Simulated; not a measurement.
## Stationary points along a deformation path in MnHg

Theory: DFT PBE, scalar-relativistic, plane waves, PAW. The runs took a 420 eV cutoff, a Γ-centred 16×16×16 mesh and Gaussian smearing (0.15 eV). Spin–orbit coupling is left out, which matters for the heavy elements here. Collinear spins, started from moments 4.2, 0.0 μB in atom order; the magnetic state may not be the lowest. Energies are free energies at this smearing, counted from the undisturbed cell; pressure is positive in compression.

Zero of the scan (as given, not relaxed at this level; it stands at 1.8 GPa, and it needn't be the usual structure):

```
Mn Hg
1.0
     3.28800    0.00000    0.00000
     0.00000    3.28800    0.00000
     0.00000    0.00000    3.31300
Mn Hg
1 1
Direct
  0.50000 0.50000 0.50000
  0.00000 0.00000 0.00000
```

At fixed volume and fractional coordinates, lengths along (0.000, 0.000, 1.000) are scaled against those across it; ρ is that ratio over its starting value. V = 17.908 Å³/atom. Δσ is the stress along the axis less the mean stress across it (compression positive).

```
    ρ  ΔE (meV/atom)  Δσ (GPa) space group
0.850           19.9      4.57       P4/mmm
0.920            3.3      1.45       P4/mmm
0.960            0.5      0.43       P4/mmm
1.000            0.0     -0.10       P4/mmm
1.100            1.8     -0.16       P4/mmm
1.200            3.4     -0.35       P4/mmm
```

Q: How does the stress give the slope of the energy, and where is the energy stationary?

A: Along the path d ln(length) is 2/3 d ln ρ on the axis and −1/3 d ln ρ across it, so dE/d ln ρ = −(2/3) V Δσ: the energy falls with ρ where Δσ is positive. Δσ vanishes or changes sign between ρ = 0.960 and 1.000, a minimum (near 0.99 by linear interpolation). Pairs of stationary points between two samples would go unseen, and could change a minimum read from distant neighbours into a maximum.

Q: Integrate that slope from ρ = 1 to 0.850 by the trapezoid rule.

A: With V/N in Å³ and 1 eV/Å³ = 160.2 GPa the slopes at ρ = 1.000, 0.960, 0.920, 0.850 are 7, -32, -108, -340 meV/atom per unit of ln ρ. The steps add 0.5 + 3.0 + 17.7 = 21.2 meV/atom, against 19.9 from the energies; the trapezoid rule misses the curvature of the slope within each step.

In a metal these slopes depend on the k mesh and the smearing.

Cost: 6 runs of about 5.6 core-minutes in all, on Arm Neoverse V1 (shared hosts).